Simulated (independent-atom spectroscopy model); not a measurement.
**Simulated characterisation of Mn₃AlC**

Density 5.447 g/cm³ (from a DFT-relaxed cell); formula mass 204 g/mol; mass fractions Mn 80.9 %, Al 13.2 %, C 5.9 %.

**Electron-excited X-ray lines.** Simulated for a thin foil from relativistic binary-encounter-Bethe cross sections with tabulated yields, Coster-Kronig feeding and branching; no absorption or detector response. Only a fixed set of main lines is modelled (Kα, Kβ; from Sc Lℓ, Lη, Lα, Lβ1-4,6,15, Lγ1-3; from Gd Mα and Mβ, which are rough), and Siegbahn partners within 80 eV are merged at their weighted mean. Lines under 0.5 % are left out.

Conditions: 200 keV beam, spectrum up to 20 keV.

Peaks as energy (keV) (assignment, relative intensity): 0.277 (C Kα1,2, 12.6), 0.556 (Mn Lℓ, 8.4), 0.568 (Mn Lη, 2.5), 0.637 (Mn Lα1,2, 63.2), 0.648 (Mn Lβ1, 19.5), 0.720 (Mn Lβ3,4, 3.8), 1.487 (Al Kα1,2, 26.4), 5.895 (Mn Kα1,2, 100.0), 6.490 (Mn Kβ1,3, 13.4).

**Photoelectron survey.** Simulated without chemical shifts from Dirac-Slater cross sections, dipole angular factors and TPP-2M paths; analyser transmission is flat. The TPP-2M gap parameter is set to 0, which shortens the paths if the solid is an insulator. At this photon energy non-dipole terms are ignored and TPP-2M is extrapolated. Listed are full shells bound by more than 14 eV, with kinetic energy above 150 eV and area above 1 % of the strongest (a doublet is listed only if both partners pass the cuts on binding and kinetic energy, and then whole if its stronger partner passes 1 %); Auger lines and the 2s levels of N, O and F are left out, and shallow levels are bands in real solids.

Conditions: photon energy 9251.7 eV, 54.7° between source and analyser.

Peaks as binding energy (eV) (assignment, relative intensity): 47.2 (Mn 3p, 1.4), 82.3 (Mn 3s, 2.8), 638.7 (Mn 2p3/2, 6.7), 649.9 (Mn 2p1/2, 3.6), 769.1 (Mn 2s, 18.5), 1559.0 (Al 1s, 7.1), 6539.0 (Mn 1s, 100.0).

**X-ray optical constants.** Calculated from Henke scattering factors for independent atoms, n = 1 − δ + iβ; rough below about 100 eV and near edges. The attenuation length counts photoabsorption alone, and no critical angle is given where β exceeds 0.3 δ.

| hν (eV) | δ | β | attenuation length (μm) | critical angle (°) |
| --- | --- | --- | --- | --- |
| 91.84 | 4.544e-02 | 2.811e-02 | 0.0382 | – |
| 183.3 | 1.686e-02 | 8.674e-03 | 0.0621 | – |
| 392.4 | 4.455e-03 | 1.169e-03 | 0.215 | 5.41 |
| 514 | 2.414e-03 | 4.833e-04 | 0.397 | 3.98 |
| 524.9 | 2.280e-03 | 4.514e-04 | 0.416 | 3.87 |
| 1760 | 3.314e-04 | 6.198e-05 | 0.904 | 1.48 |
| 1960 | 2.699e-04 | 4.207e-05 | 1.20 | 1.33 |
| 6930.3 | 2.032e-05 | 2.546e-06 | 5.59 | 0.365 |
| 7570 | 1.770e-05 | 1.866e-06 | 6.99 | 0.341 |
| 12398.4 | 6.870e-06 | 3.032e-07 | 26.2 | 0.212 |

The total electron density is 1.51 per Å³.

**Electron mean free paths.** Calculated: TPP-2M for λ, Dirac partial waves of free atoms for elastic scattering, and the effective attenuation length L = λ(1 − 0.738 ω), ω being the single-scattering albedo. The TPP-2M gap parameter is set to 0, which shortens the paths if the solid is an insulator. Both formulas are extrapolated above 2 keV.

TPP-2M valence count per formula unit: 28; free-electron plasmon energy 24.9 eV.

```
energy (eV)  inelastic λ (nm)  elastic (nm)  transport (nm)  albedo  attenuation length (nm)
        100             0.501         0.258           0.557   0.473                    0.326
        282             0.790         0.407            1.28   0.382                    0.567
        500              1.14         0.564            2.46   0.317                    0.876
       1400              2.45          1.06            9.91   0.198                     2.09
       2000              3.24          1.33            16.7   0.162                     2.85
       7470              9.57          3.45             134   0.067                     9.10
       8000              10.1          3.63             150   0.063                     9.66
      10000              12.2          4.31             216   0.054                     11.8
```
